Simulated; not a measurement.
Crystal: BaAg2GeSe4.

```
Ba Ag Se Ge
1.0
    -3.52900    3.63150    4.12650
     3.52900   -3.63150    4.12650
     3.52900    3.63150   -4.12650
Ba Ag Se Ge
1 2 4 1
Cartesian
  0.0000 0.0000 0.0000
  3.5290 0.0000 2.4000
  0.0000 3.6315 1.7265
  2.1668 5.0187 -1.3225
  1.3622 -1.3872 2.8040
  2.1668 2.2443 1.3225
  1.3622 1.3872 5.4490
  0.0000 0.0000 4.1265
```

| Quantity | Value |
| --- | --- |
| Program | unnamed code |
| Task | single point |
| Functional | PBE |
| Potentials or basis | built-in PAW |
| Cutoff | 420 eV (not typed: the program's choice for these potentials) |
| k mesh | 5 × 5 × 5 |
| Occupations | fermi-dirac, width 0.05 eV |
| Spin | no spin polarisation |

On this cell: pressure 2.2 GPa; largest force 0.370 eV/Å; band gap on the k mesh 0.17 eV, indirect (least direct gap 0.77 eV).

The same run follows on a disturbed copy (atoms moved at random, drawn with an rms of 0.05 Å):

```xyz
8
Lattice="-3.5290 3.6315 4.1265 3.5290 -3.6315 4.1265 3.5290 3.6315 -4.1265" Properties=species:S:1:pos:R:3 pbc="T T T"
Ba   -0.0291    0.0055    0.0185
Ag    3.5156    0.0077    2.3397
Ag   -0.0136    3.6644    1.7464
Se    2.1977    5.0577   -1.2941
Se    1.3221   -1.4047    2.7409
Se    2.1386    2.2590    1.2877
Se    1.3516    1.4003    5.4768
Ge    0.0822   -0.0076    4.0827
```

Problem. What does the disturbed cell give?

Solution. The energy moves by +7.2 meV/atom; pressure 2.1 GPa; largest force 0.972 eV/Å; band gap on the k mesh 0.11 eV, indirect (least direct gap 0.76 eV).

Forces on the atoms (eV/Å):
```
Ba  -0.016  0.025 -0.128
Ag   0.088  0.142  0.057
Ag   0.037 -0.156 -0.071
Se  -0.275  0.053 -0.259
Se   0.645 -0.355 -0.314
Se   0.171 -0.050  0.070
Se   0.152  0.149  0.131
Ge  -0.802  0.191  0.514
```

Stress tensor (GPa, compression positive):
```
 2.12 -0.53 -0.01
-0.53  2.03  0.37
-0.01  0.37  2.16
```

Caveats: odd divisions of the mesh miss points on the zone boundary, where band edges often lie, so the gap on the mesh can be too wide; spin-orbit coupling is left out, which moves the levels of the heavy elements.

A k mesh can miss the band edges.

Run times: of two timed runs behind this (PBE single point; inputs of 8 atoms), the shorter needed 17 s of wall time and the longer 30 s, on 4 threads of Arm Neoverse V1. Launch command: `dft run input.yaml --threads 4 --pin off --max-ram 11264MiB --backend cpu --events-out ev --progress --plain --runs-dir out`. The hosts were shared, and the program was a development build.
